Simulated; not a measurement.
# SnPS3: the band gap up the ladder of functionals

An exercise on one series of results from a longer session: the logs are not shown, and one member is left open.

Program: an electronic-structure code. PAW datasets, plane waves. Spin-unpolarised throughout; all numbers are computed.

## Starting point

The cell was relaxed beforehand with r2SCAN+rVV10.

The symmetry is P2_1/c (No. 14, monoclinic); conventional cell a = 6.530 Å, b = 7.465 Å, c = 11.363 Å, β = 124.0°, 22.98 Å³ an atom. Near Sn stand 4 S at 2.74–3.09 Å; near P stand 3 S at 2.02–2.05 Å and 1 P at 2.22 Å; near S stand 1 P at 2.05 Å and 1 Sn at 2.78 Å; near S stand 1 P at 2.02 Å and 1 Sn at 2.74 Å; near S stand 1 P at 2.02 Å and 1 Sn at 2.87 Å.

Structure file:

Space group P2_1/c (No. 14). a = 6.530 Å, b = 7.465 Å, c = 11.363 Å, α = 90.00°, β = 123.95°, γ = 90.00°
```tsv
atom	site	symmetry	x	y	z
Sn	4e	1	0.2606	0.8614	0.2183
P	4e	1	0.3743	0.3914	0.4305
S	4e	1	0.2047	0.1910	0.0274
S	4e	1	0.5983	0.3042	0.9413
S	4e	1	0.8634	0.9985	0.2634
```

The first run:

input.yaml reads:

```yaml
crystal:
  lattice:
    - [6.5299454567, 0.0, -0.0687404652]
    - [0.0, 7.4654515408, 0.0]
    - [-6.6144649278, 0.0, 9.4961324589]
  atoms:
    - { symbol: Sn, position: [0.8302728844, 0.8885978923, 0.5370777796] }
    - { symbol: Sn, position: [0.8302728844, 0.1114021077, 0.0370777796] }
    - { symbol: Sn, position: [0.1820959272, 0.611345681, -0.0263828259] }
    - { symbol: Sn, position: [0.1820959272, 0.388654319, 0.4736171741] }
    - { symbol: P, position: [0.519604847, 0.358531461, 0.3248881974] }
    - { symbol: P, position: [0.519604847, 0.641468539, 0.8248881974] }
    - { symbol: P, position: [0.4926781134, 0.141418212, 0.1857650561] }
    - { symbol: P, position: [0.4926781134, 0.858581788, 0.6857650561] }
    - { symbol: S, position: [0.1561253004, 0.5589890777, 0.7279814865] }
    - { symbol: S, position: [0.1561253004, 0.4410109223, 0.2279814865] }
    - { symbol: S, position: [0.7217668026, 0.4457821766, 0.8140126479] }
    - { symbol: S, position: [0.7217668026, 0.5542178234, 0.3140126479] }
    - { symbol: S, position: [0.3428295552, 0.7514940888, 0.4919617912] }
    - { symbol: S, position: [0.3428295552, 0.2485059112, 0.9919617912] }
    - { symbol: S, position: [0.8561597216, 0.941048138, 0.7826578447] }
    - { symbol: S, position: [0.8561597216, 0.058951862, 0.2826578447] }
    - { symbol: S, position: [0.2905411062, 0.0542864188, 0.6966544007] }
    - { symbol: S, position: [0.2905411062, 0.9457135812, 0.1966544007] }
    - { symbol: S, position: [0.6694277518, 0.748568121, 0.0186846217] }
    - { symbol: S, position: [0.6694277518, 0.251431879, 0.5186846217] }
kpoints:
  mp_grid: { grid: [6, 4, 4] }
  band_path:
    path:
      - [0.0, 0.0, 0.0]
      - [0.0, -0.5, 0.0]
      - [-2.756085436985e-19, -0.5, -0.5]
      - [-2.756085436985e-19, 0.0, -0.5]
      - [0.0, 0.0, 0.0]
      - [-0.5, 0.0, 0.5]
      - [-0.5, -0.5, 0.5]
      - [0.0, -0.5, 0.0]
      - [-0.5, -0.5, 1.0]
      - [-0.5, 0.0, 1.0]
      - [0.0, 0.0, 0.0]
    npoints: 10
hamiltonian:
  xc: pbe
scf:
  occupations: { method: fermi_dirac, width: 0.02 }
  n_extra_bands: 9
output:
  forces: true
  stress: true
  eigenvalues: true
```

Steps of the session up to this table: PBE bands along the symmetry lines; Single point with r2SCAN; HSE06; Single point with PBE+SOC; PBE0 at the same geometry.

One table of the session follows, with a row left open; its other results are not shown here.

| level | gap (eV) |
| --- | --- |
| PBE | 1.60 |
| r2SCAN | 1.82 |
| HSE06 | 2.22 |
| PBE+SOC | ? |
| PBE0 | 2.86 |

**Question.** Estimate the row for PBE+SOC.

**Answer.** gap (eV): 1.57. In the column «gap (eV)» it is the lowest.

Meshes: PBE 6×4×4, r2SCAN 6×4×4, HSE06 4×2×2, PBE+SOC 6×4×4, PBE0 4×2×2

PBE reaches 72 % of the HSE06 value, and r2SCAN 82 %. PBE0 lies 0.65 eV above HSE06, which differs from it by screening the long-range exchange. The calculation is for fixed nuclei; the measurement holds lattice motion too.

Caveats from the session: Warnings in the runs' records: stress scf threshold loose, stress exchange threshold loose.

Timing: 5 timed runs behind this (inputs of 20 atoms) took 37 s to 3.8 min of wall time each (median 38 s), on one NVIDIA H100 GPU, with 2 threads of AMD EPYC 7R13 (Zen 3). Among them: PBE band structure, 37 s; r2SCAN single point, 38 s; HSE06 single point, 3.6 min; PBE0 single point, 3.8 min. The times give a sense of scale, and aren't a controlled comparison. The hosts were shared, and the program was a development build.
